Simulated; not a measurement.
A first try at a test of the smearing width of I, space group I4/mmm, using the DFT code, driven from Python.

The script, `smear_i.py`:
```python
"""Smearing width test for I."""

import dft as az

lattice = az.Lattice.of(
    (-1.617456, 1.617456, 4.264808),
    (1.617456, -1.617456, 4.264808),
    (1.617456, 1.617456, -4.264808),
)
sites = [
    ("I", (0.0, 0.0, 0.0)),
]
crystal = az.Crystal(lattice=lattice)
for symbol, position in sites:
    crystal = crystal.atom(symbol, position)

setup = crystal.calculation()
setup = setup.kpoints(mesh=(11, 11, 11))
setup = setup.functional(az.Functional.R2SCAN)
setup = setup.basis(60)
setup = setup.scf(max_iterations=50)
setup = setup.forces()
setup = setup.stress()

rows = []
for value in [0.5, 0.3, 0.2, 0.1]:
    report = setup.occupations("fermi_dirac", width=value).run().report
    rows.append((value, report["free_energy_ev"] / len(report["lattice"]["sites"]), report["n_iterations"], sum(report["stress_gpa"][i][i] for i in range(3)) / 3, max(abs(f) for row in report["forces_ev_ang"] for f in row), report["n_kpoints"]))

print("  width (eV)   F/atom (eV)    iterations       P (GPa)  max component (eV/A)      k-points")
for row in rows:
    print(f"{str(row[0]):>12s}  {row[1]:12.5f}  {row[2]:12d}  {row[3]:12.3f}  {row[4]:20.4f}  {row[5]:12d}")

# differences from the last row
for row in rows[:-1]:
    shift = 1000 * (row[1] - rows[-1][1])
    print(f"{row[0]}: {shift:+.2f} meV/atom" + ("  (within 2 meV)" if abs(shift) < 2 else ""))
```

```console
$ python smear_i.py
DeckWarning: basis.ecutwfc = 60 eV is below the records' recommended 500 eV, and the density's cutoff is lower with it unless basis.ecutrho_ratio is high enough to keep the records' density cutoff: compare with a run at a higher cutoff
  width (eV)   F/atom (eV)    iterations       P (GPa)  max component (eV/A)      k-points
         0.5   -6585.39556             8      -108.618                0.0000           126
         0.3   -6585.22184             8      -112.450                0.0000           126
         0.2   -6585.17232             8      -113.933                0.0000           126
         0.1   -6585.14664             7      -114.313                0.0000           126
0.5: -248.91 meV/atom
0.3: -75.20 meV/atom
0.2: -25.67 meV/atom
```
(Warnings from the package without file and line.)

No error stopped it. What is wrong with the input all the same?

The fault: the plane-wave cutoff is far below what the potentials need. The correction:

```diff
--- before
+++ after
@@ -19,3 +19,3 @@
 setup = setup.functional(az.Functional.R2SCAN)
-setup = setup.basis(60)
+setup = setup.basis(650)
 setup = setup.scf(max_iterations=50)
```

After the fix:

Output of `python smear_i.py`:
```text
  width (eV)   F/atom (eV)    iterations       P (GPa)  max component (eV/A)      k-points
         0.5   -7528.11499             6         1.254                0.0000           126
         0.3   -7527.95505             6         0.169                0.0000           126
         0.2   -7527.91050             6        -0.137                0.0000           126
         0.1   -7527.88595             6        -0.261                0.0000           126
0.5: -229.04 meV/atom
0.3: -69.10 meV/atom
0.2: -24.55 meV/atom
```

The cell holds an odd number of electrons and is run without spin, so a magnetic state may lie lower. The smearing is wide enough that free energy and stress hold a thermal part of the electrons. Forces vanish by symmetry here and test nothing. The narrowest width needs the finest mesh, so the last row is no converged reference. Pressure is positive in compression. This isn't the structure that I takes at ambient conditions. Finished in 52 s on 1 thread of Arm Neoverse V2, on a shared host, peak memory 0.61 GiB.

(Lines on the test bed's own set-up are left out of the output.)
